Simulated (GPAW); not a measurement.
# Mo3Pt (Pm-3m) in GPAW: a series of runs, part 2 of 2

GPAW 26.7.0.

## 4. Relaxation of cell and atoms, PBEsol+D3(BJ)

run.py

```python
from ase import Atoms
from ase.calculators.mixing import SumCalculator
from ase.filters import FrechetCellFilter
from ase.io import write
from ase.optimize import BFGS
from dftd3.ase import DFTD3
from gpaw import GPAW, PW, setup_paths

setup_paths.insert(0, '.')

atoms = Atoms(['Pt', 'Mo', 'Mo', 'Mo'],
              cell=[[3.973984, 0.0, 0.0],
                    [0.0, 3.973984, 0.0],
                    [0.0, 0.0, 3.973984]],
              scaled_positions=[[0.0, 0.0, 0.0],
                                [0.5, 0.5, 0.0],
                                [0.5, 0.0, 0.5],
                                [0.0, 0.5, 0.5]],
              pbc=True)

calc = GPAW(mode=PW(600),
            xc='PBEsol',
            kpts={'size': (7, 7, 7), 'gamma': True},
            occupations={'name': 'fermi-dirac', 'width': 0.05},
            nbands=51,
            convergence={'density': 1e-05, 'forces': 0.0001},
            maxiter=150,
            txt='gpaw.txt')
atoms.calc = SumCalculator([calc, DFTD3(method='pbesol', damping='d3bj')])
opt = BFGS(FrechetCellFilter(atoms), trajectory='relax.traj', logfile='-')
done = opt.run(fmax=0.02, steps=60)
calc.write('gs.gpw')
write('result.traj', atoms)
print('Converged:', done)
print('Cell:', atoms.cell.cellpar().round(4))
print('Volume:', round(atoms.get_volume(), 4))
print(atoms.get_scaled_positions().round(5))
```

On the command line:

```sh
> gpaw-setup -f PBEsol Mo Pt
> OMP_NUM_THREADS=1 python run.py
```

Wall time 3 min (1 thread of Arm Neoverse V1, shared host); peak memory 0.26 GiB.

Results (log left out):

* Free energy: -46.9637 eV
* Relaxed volume: 14.68 Å³/atom
* Relaxed cell: a = 3.887 Å, b = 3.887 Å, c = 3.887 Å, α = 90.00°, β = 90.00°, γ = 90.00°
* Space group after relaxing (to 0.05 Å): Pm-3m (No. 221)
* Energy gained by relaxing: 58.2 meV/atom
* Ionic steps: 4
* Pressure after relaxing: -0.1 GPa
* Band gap on the k mesh: none (metal or under the smearing width)
* Dispersion energy per atom: -0.755 eV

The path:
```csv
step,energy change (eV),largest force (eV/Å),pressure (GPa),volume (Å³)
1,0.0000,0.0000,-17.49,62.76
2,-0.1092,0.0000,-13.20,61.62
3,-0.2318,0.0000,1.25,58.47
4,-0.2329,0.0000,-0.07,58.72
```

Final structure:
```yaml
crystal:
  lattice:
    - [3.88693, 0.00000, 0.00000]
    - [0.00000, 3.88693, 0.00000]
    - [0.00000, 0.00000, 3.88693]
  atoms:
    - { symbol: Pt, position: [0.00000, 0.00000, 0.00000] }
    - { symbol: Mo, position: [0.50000, 0.50000, 0.00000] }
    - { symbol: Mo, position: [0.50000, 0.00000, 0.50000] }
    - { symbol: Mo, position: [0.00000, 0.50000, 0.50000] }
```

Levels at points of the mesh, in eV from the Fermi level:
| k point | band 26 | band 27 | band 28 | band 29 | band 30 | band 31 |
| --- | --- | --- | --- | --- | --- | --- |
| (0.00, 0.00, 0.00) | 0.33 | 0.33 | 3.05 | 3.05 | 3.05 | 3.34 |

Caveat: the real-space grid changes only in steps as the cell moves; pairwise dispersion overbinds metals, which lowers pressure and volume. Spin-orbit coupling is left out, which matters for the levels of Pt.

## 5. Relaxation of cell and atoms, PBEsol+D3(BJ)+ATM

Changes to run.py since step 4:

```diff
@@ -28,3 +28,3 @@
             txt='gpaw.txt')
-atoms.calc = SumCalculator([calc, DFTD3(method='pbesol', damping='d3bj')])
+atoms.calc = SumCalculator([calc, DFTD3(damping='d3bj', params_tweaks=dict(method='pbesol', atm=True))])
 opt = BFGS(FrechetCellFilter(atoms), trajectory='relax.traj', logfile='-')
```

Potentials or basis: PAW data sets generated in the run's folder for this functional, pw.

On the command line:

```sh
> gpaw-setup -f PBEsol Mo Pt
> OMP_NUM_THREADS=1 python run.py
```

gpaw.txt:

```text
__  _  _
 | _ |_)|_||  |
 |__||  | ||/\| - 26.7.0

Input parameters:
  mode=PW(ecut=600.0),
  convergence={'density': 1e-05, 'forces': 0.0001},
  kpts=MonkhorstPack(size=(7, 7, 7), gamma=True),
  maxiter=150,
  nbands=51,
  occupations=Occupations(name='fermi-dirac', width=0.05),
  xc=XC(name='PBEsol')

Diagonalizing LCAO Hamiltonian
Converting LCAO to pw mode
   .---------.
  /|         |
 * |         |
 |Mo         |
 | |         |
 | .--Mo-----.
 |/    Mo   /
 Pt--------*

Atoms  # Å, Bohr magnetons
|   | symbol |        x |        y |        z |    initial magnetic moments |
|---|--------|----------|----------|----------|-----------------------------|
| 0 |     Pt | 0.000000 | 0.000000 | 0.000000 | ( 0.0000,  0.0000,  0.0000) |
| 1 |     Mo | 1.986992 | 1.986992 | 0.000000 | ( 0.0000,  0.0000,  0.0000) |
| 2 |     Mo | 1.986992 | 0.000000 | 1.986992 | ( 0.0000,  0.0000,  0.0000) |
| 3 |     Mo | 0.000000 | 1.986992 | 1.986992 | ( 0.0000,  0.0000,  0.0000) |

Unit cell  # Å
| periodic |        x |        y |        z |  lengths |    angles |
|----------|----------|----------|----------|----------|-----------|
|      yes | 3.973984 | 0.000000 | 0.000000 | 3.973984 | 90.000000 |
|      yes | 0.000000 | 3.973984 | 0.000000 | 3.973984 | 90.000000 |
|      yes | 0.000000 | 0.000000 | 3.973984 | 3.973984 | 90.000000 |

Number of symmetries: 48
Symmetry operations  # r_c * U_cc + t_c -> r_c
|    | kind |            matrix            |
|----|------|------------------------------|
|  0 |  E   |  1, 0, 0,  0, 1, 0,  0, 0, 1 |
|  1 |  σ   |  1, 0, 0,  0, 1, 0,  0, 0,-1 |
|  2 |  σ   |  1, 0, 0,  0, 0, 1,  0, 1, 0 |
|  3 |  C4  |  1, 0, 0,  0, 0, 1,  0,-1, 0 |
|  4 |  C4  |  1, 0, 0,  0, 0,-1,  0, 1, 0 |
|  5 |  σ   |  1, 0, 0,  0, 0,-1,  0,-1, 0 |
|  6 |  σ   |  1, 0, 0,  0,-1, 0,  0, 0, 1 |
|  7 |  C2  |  1, 0, 0,  0,-1, 0,  0, 0,-1 |
|  8 |  σ   |  0, 1, 0,  1, 0, 0,  0, 0, 1 |
[... 174 lines left out ...]
SCF iterations
|iter     | |      energy | eigst |  dens |force |
[... 384 lines left out ...]
|  0 |  E   |  1, 0, 0,  0, 1, 0,  0, 0, 1 |
|  1 |  σ   |  1, 0, 0,  0, 1, 0,  0, 0,-1 |
|  2 |  σ   |  1, 0, 0,  0, 0, 1,  0, 1, 0 |
|  3 |  C4  |  1, 0, 0,  0, 0, 1,  0,-1, 0 |
|  4 |  C4  |  1, 0, 0,  0, 0,-1,  0, 1, 0 |
|  5 |  σ   |  1, 0, 0,  0, 0,-1,  0,-1, 0 |
|  6 |  σ   |  1, 0, 0,  0,-1, 0,  0, 0, 1 |
|  7 |  C2  |  1, 0, 0,  0,-1, 0,  0, 0,-1 |
|  8 |  σ   |  0, 1, 0,  1, 0, 0,  0, 0, 1 |
[... 231 lines left out ...]
No gap
No difference between direct/indirect transitions

Stress tensor  # eV/Ang^3
|         x |         y |         z |
|-----------|-----------|-----------|
| -0.046070 | -0.000000 |  0.000000 |
| -0.000000 | -0.046070 |  0.000000 |
|  0.000000 |  0.000000 | -0.046070 |

Forces  # eV/Ang
|        x |       y |       z |
|----------|---------|---------|
| -0.00000 | 0.00000 | 0.00000 |  # Pt   0
|  0.00000 | 0.00000 | 0.00000 |  # Mo   1
|  0.00000 | 0.00000 | 0.00000 |  # Mo   2
|  0.00000 | 0.00000 | 0.00000 |  # Mo   3

Interpolating wave functions to new cell

         Mo
            Mo
              Mo
       Pt

Atoms  # Å, Bohr magnetons
|   | symbol |         x |         y |         z |    initial magnetic moments |
|---|--------|-----------|-----------|-----------|-----------------------------|
| 0 |     Pt | -0.000000 | -0.000000 | -0.000000 | ( 0.0000,  0.0000,  0.0000) |
| 1 |     Mo |  1.947503 |  1.947503 | -0.000000 | ( 0.0000,  0.0000,  0.0000) |
| 2 |     Mo |  1.947503 | -0.000000 |  1.947503 | ( 0.0000,  0.0000,  0.0000) |
| 3 |     Mo |  0.000000 |  1.947503 |  1.947503 | ( 0.0000,  0.0000,  0.0000) |

Unit cell  # Å
| periodic |         x |         y |         z |  lengths |    angles |
|----------|-----------|-----------|-----------|----------|-----------|
|      yes |  3.895007 | -0.000000 |  0.000000 | 3.895007 | 90.000000 |
|      yes | -0.000000 |  3.895007 | -0.000000 | 3.895007 | 90.000000 |
|      yes |  0.000000 | -0.000000 |  3.895007 | 3.895007 | 90.000000 |

Number of symmetries: 48
Symmetry operations  # r_c * U_cc + t_c -> r_c
|    | kind |            matrix            |
|----|------|------------------------------|
|  0 |  E   |  1, 0, 0,  0, 1, 0,  0, 0, 1 |
|  1 |  σ   |  1, 0, 0,  0, 1, 0,  0, 0,-1 |
|  2 |  σ   |  1, 0, 0,  0, 0, 1,  0, 1, 0 |
|  3 |  C4  |  1, 0, 0,  0, 0, 1,  0,-1, 0 |
|  4 |  C4  |  1, 0, 0,  0, 0,-1,  0, 1, 0 |
|  5 |  σ   |  1, 0, 0,  0, 0,-1,  0,-1, 0 |
|  6 |  σ   |  1, 0, 0,  0,-1, 0,  0, 0, 1 |
|  7 |  C2  |  1, 0, 0,  0,-1, 0,  0, 0,-1 |
|  8 |  σ   |  0, 1, 0,  1, 0, 0,  0, 0, 1 |
[... 174 lines left out ...]
SCF iterations
|iter     | |      energy | eigst |  dens |force |
|---------|-|-------------|-------|-------|------|
|iter:   1| |  -43.944679 | -2.68 |       |      |
|iter:   2| |  -43.944209 | -4.68 | -2.66 |      |
|iter:   3| |  -43.942981c| -4.62 | -2.72 |      |
|iter:   4| |  -43.942850c| -5.49 | -3.27 |      |
|iter:   5| |  -43.942900c| -6.57 | -3.76 |      |
|iter:   6| |  -43.942936c| -6.21 | -3.92 |      |
|iter:   7| |  -43.942937c| -7.68c| -4.80 |      |
|iter:   8| |  -43.942938c| -8.07c| -5.24c|      |
|iter:   9| |  -43.942938c| -8.48c| -5.90c|-25.54c|

Converged in 9 steps
Energy contributions relative to reference atoms: (reference = -830459.724704)
[... 40 lines left out ...]
No gap
No difference between direct/indirect transitions

Stress tensor  # eV/Ang^3
|         x |         y |         z |
|-----------|-----------|-----------|
| -0.039147 | -0.000000 |  0.000000 |
| -0.000000 | -0.039147 | -0.000000 |
|  0.000000 | -0.000000 | -0.039147 |

Forces  # eV/Ang
|       x |        y |       z |
|---------|----------|---------|
| 0.00000 |  0.00000 | 0.00000 |  # Pt   0
| 0.00000 | -0.00000 | 0.00000 |  # Mo   1
| 0.00000 |  0.00000 | 0.00000 |  # Mo   2
| 0.00000 | -0.00000 | 0.00000 |  # Mo   3

# Writing to gs.gpw (mode='')
```

Wall time 3 min (1 thread of Arm Neoverse V1, shared host); peak memory 0.25 GiB.

Results:

- Free energy: -46.6092 eV
- Relaxed volume: 14.77 Å³/atom
- Relaxed cell: a = 3.895 Å, b = 3.895 Å, c = 3.895 Å, α = 90.00°, β = 90.00°, γ = 90.00°
- Space group after relaxing (to 0.05 Å): Pm-3m (No. 221)
- Energy gained by relaxing: 47.8 meV/atom
- Ionic steps: 4
- Pressure after relaxing: -0.1 GPa
- Band gap on the k mesh: none (metal or under the smearing width)
- Dispersion energy per atom: -0.662 eV

Step by step:
```
step  energy change (eV)  largest force (eV/Å)  pressure (GPa)  volume (Å³)
   1              0.0000                0.0000          -15.92        62.76
   2             -0.0902                0.0000          -11.95        61.72
   3             -0.1904                0.0000            1.02        58.88
   4             -0.1910                0.0000           -0.05        59.09
```

Final structure:
```yaml
crystal:
  lattice:
    - [3.89501, 0.00000, 0.00000]
    - [0.00000, 3.89501, 0.00000]
    - [0.00000, 0.00000, 3.89501]
  atoms:
    - { symbol: Pt, position: [0.00000, 0.00000, 0.00000] }
    - { symbol: Mo, position: [0.50000, 0.50000, 0.00000] }
    - { symbol: Mo, position: [0.50000, 0.00000, 0.50000] }
    - { symbol: Mo, position: [0.00000, 0.50000, 0.50000] }
```

Levels at points of the mesh, in eV from the Fermi level:
| k point | band 26 | band 27 | band 28 | band 29 | band 30 | band 31 |
| --- | --- | --- | --- | --- | --- | --- |
| (0.00, 0.00, 0.00) | 0.32 | 0.32 | 3.02 | 3.02 | 3.02 | 3.31 |

Caveat: the real-space grid changes only in steps as the cell moves; pairwise dispersion overbinds metals, which lowers pressure and volume.

## 6. Relaxation of cell and atoms, PBEsol+D4

Changes to run.py since step 5:

```diff
@@ -5,3 +5,3 @@
 from ase.optimize import BFGS
-from dftd3.ase import DFTD3
+from dftd4.ase import DFTD4
 from gpaw import GPAW, PW, setup_paths
@@ -28,3 +28,3 @@
             txt='gpaw.txt')
-atoms.calc = SumCalculator([calc, DFTD3(damping='d3bj', params_tweaks=dict(method='pbesol', atm=True))])
+atoms.calc = SumCalculator([calc, DFTD4(method='pbesol')])
 opt = BFGS(FrechetCellFilter(atoms), trajectory='relax.traj', logfile='-')
```

Potentials or basis: PAW data sets generated in the run's folder for this functional, pw.

On the command line:

```sh
> gpaw-setup -f PBEsol Mo Pt
> OMP_NUM_THREADS=1 python run.py
```

It took 3.4 min on 1 thread of Arm Neoverse V1, shared host; peak memory 0.29 GiB.

It converged, with:

```
Free energy                            : -45.5629 eV
Relaxed volume                         : 14.89 Å³/atom
Relaxed cell                           : a = 3.905 Å, b = 3.905 Å, c = 3.905 Å, α = 90.00°, β = 90.00°, γ = 90.00°
Space group after relaxing (to 0.05 Å) : Pm-3m (No. 221)
Energy gained by relaxing              : 35.7 meV/atom
Ionic steps                            : 4
Pressure after relaxing                : 0.0 GPa
Band gap on the k mesh                 : none (metal or under the smearing width)
Dispersion energy per atom             : -0.396 eV
```

The path:
| step | energy change (eV) | largest force (eV/Å) | pressure (GPa) | volume (Å³) |
| --- | --- | --- | --- | --- |
| 1 | 0.0000 | 0.0000 | -13.76 | 62.76 |
| 2 | -0.0672 | 0.0000 | -10.29 | 61.86 |
| 3 | -0.1424 | 0.0000 | 0.75 | 59.40 |
| 4 | -0.1429 | 0.0000 | -0.03 | 59.56 |

Final structure:
```yaml
crystal:
  lattice:
    - [3.90526, 0.00000, 0.00000]
    - [0.00000, 3.90526, 0.00000]
    - [0.00000, 0.00000, 3.90526]
  atoms:
    - { symbol: Pt, position: [0.00000, 0.00000, 0.00000] }
    - { symbol: Mo, position: [0.50000, 0.50000, 0.00000] }
    - { symbol: Mo, position: [0.50000, 0.00000, 0.50000] }
    - { symbol: Mo, position: [0.00000, 0.50000, 0.50000] }
```

Levels at points of the mesh, in eV from the Fermi level:
| k point | band 24 | band 25 | band 26 | band 27 | band 28 | band 29 | band 30 | band 31 | band 32 | band 33 |
| --- | --- | --- | --- | --- | --- | --- | --- | --- | --- | --- |
| (0.00, 0.00, 0.00) | -1.88 | -1.88 | 0.32 | 0.32 | 2.98 | 2.98 | 2.98 | 3.27 | 3.27 | 3.53 |

Caveat: the real-space grid changes only in steps as the cell moves; pairwise dispersion overbinds metals, which lowers pressure and volume. The run has no spin-orbit coupling, so splittings on Pt are missing.

## 7. Overview

| level | gap on the mesh (eV) | pressure (GPa) | relaxed volume (Å³/atom) |
| --- | --- | --- | --- |
| PBEsol | none | 0.0 | 15.09 |
| PBEsol+D3 | none | -0.1 | 14.73 |
| PBEsol+D3(BJ) | none | -0.1 | 14.68 |
| PBEsol+D3(BJ)+ATM | none | -0.1 | 14.77 |
| PBEsol+D4 | none | 0.0 | 14.89 |

Alike in all rows: task relaxation of cell and atoms; potentials or basis PAW data sets generated in the run's folder for this functional, pw; no spin polarisation; cell relaxed; k mesh 7 × 7 × 7; cutoff (eV) 600; smearing fermi-dirac 0.05 eV.

Caveats: the real-space grid changes only in steps as the cell moves; pairwise dispersion overbinds metals, which lowers pressure and volume (some runs).

Total energies depend on the potentials used, so only differences within one code and one set of settings carry meaning.
